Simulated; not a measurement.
**SiF4: the band gap up the ladder of functionals**

An exercise on one series of results from a longer session: the logs are not shown, and one member is left open.

Code: an electronic-structure code. PAW datasets, plane waves. Computed at 0 K without zero-point motion; spin polarisation is off.

## Starting point

The cell was relaxed beforehand with r2SCAN+rVV10.

The symmetry is I-43m (No. 217, cubic); conventional cell a = 5.242 Å, 14.40 Å³ an atom. Si has 4 F at 1.56 Å; F has 1 Si at 1.56 Å.

Structure file:

Space group I-43m (No. 217). a = 5.242 Å, b = 5.242 Å, c = 5.242 Å, α = 90.00°, β = 90.00°, γ = 90.00°
| atom | site | symmetry | x | y | z |
| --- | --- | --- | --- | --- | --- |
| Si | 2a | -43m | 0.0000 | 0.0000 | 0.0000 |
| F | 8c | .3m | 0.1720 | 0.1720 | 0.1720 |

Set-up of the first run:

input.yaml

```yaml
crystal:
  lattice:
    - [-2.6207663706, 2.6207663706, 2.6207663706]
    - [2.6207663706, -2.6207663706, 2.6207663706]
    - [2.6207663706, 2.6207663706, -2.6207663706]
  atoms:
    - { symbol: Si, position: [0.0, 0.0, 0.0] }
    - { symbol: F, position: [0.3439588821, 0.3439588821, 0.3439588821] }
    - { symbol: F, position: [0.6560411179, 0.0, 0.0] }
    - { symbol: F, position: [0.0, 0.0, 0.6560411179] }
    - { symbol: F, position: [0.0, 0.6560411179, 0.0] }
kpoints:
  mp_grid: { grid: [8, 8, 8] }
  band_path:
    path:
      - [[0.0, 0.0, 0.0], [0.5, -0.5, 0.5], [7.889441036584e-18, -7.889441036584e-18, 0.5], [0.0, 0.0, 0.0], [0.25, 0.25, 0.25], [0.5, -0.5, 0.5]]
      - [[0.25, 0.25, 0.25], [7.889441036584e-18, -7.889441036584e-18, 0.5]]
    npoints: 10
hamiltonian:
  xc: pbe
scf:
  occupations: { method: fermi_dirac, width: 0.02 }
  n_extra_bands: 5
output:
  forces: true
  stress: true
  eigenvalues: true
  write_density: true
  write_potential: true
  elf: true
  volumetric_format: npy
```

Launch:

```sh
$ dft run input.yaml --threads 2 --pin off --max-ram 29491MiB --backend cpu --events-out ev --progress --plain --runs-dir out
```

Among the steps run: PBE band path; r2SCAN at the same geometry; HSE06 at the same geometry; PBE0 at the same geometry; LDA at the same geometry; Single point with DDH-PBE0; Single point with LC-ωPBE.

One of the session's tables, all rows but one given; the rest of the session is left out.

| level | gap (eV) |
| --- | --- |
| PBE | 7.96 |
| r2SCAN | 8.89 |
| HSE06 | 10.31 |
| PBE0 | ? |
| LDA | 7.66 |
| DDH-PBE0 | 15.17 |
| LC-ωPBE | 16.19 |

Q: Estimate the row for PBE0 from the others.

The run gave: gap (eV): 11.10. In the column «gap (eV)» it lies between HSE06 (10.31) and DDH-PBE0 (15.17).

Meshes: PBE 8×8×8, r2SCAN 8×8×8, HSE06 4×4×4, PBE0 4×4×4, LDA 8×8×8, DDH-PBE0 4×4×4, LC-ωPBE 4×4×4.

Against HSE06, PBE is short by 2.35 eV, at 77 % of it, and r2SCAN 86 %. PBE0 lies 0.78 eV above HSE06, which differs from it by screening the long-range exchange.

Caveats from the session: Warnings in the runs' records: stress exchange threshold loose, stress scf threshold loose.

Time and hardware: 7 timed runs behind this (inputs of 5 atoms) needed 2.6 to 29 s of wall time each (median 12 s), on 2 threads of AMD EPYC 7R13 (Zen 3), plus one NVIDIA H100 GPU for 4 of the runs. Among them: LDA single point, 2.6 s on 2 threads; PBE band structure, 4 s on 2 threads; r2SCAN single point, 5.3 s on 2 threads; PBE0 single point, 12 s on one NVIDIA H100 GPU, with 2 threads; LC-wPBE single point, 17 s on one NVIDIA H100 GPU, with 2 threads; HSE06 single point, 22 s on one NVIDIA H100 GPU, with 2 threads. The times give a sense of scale, and aren't a controlled comparison. The hosts were shared, and the program was a development build.
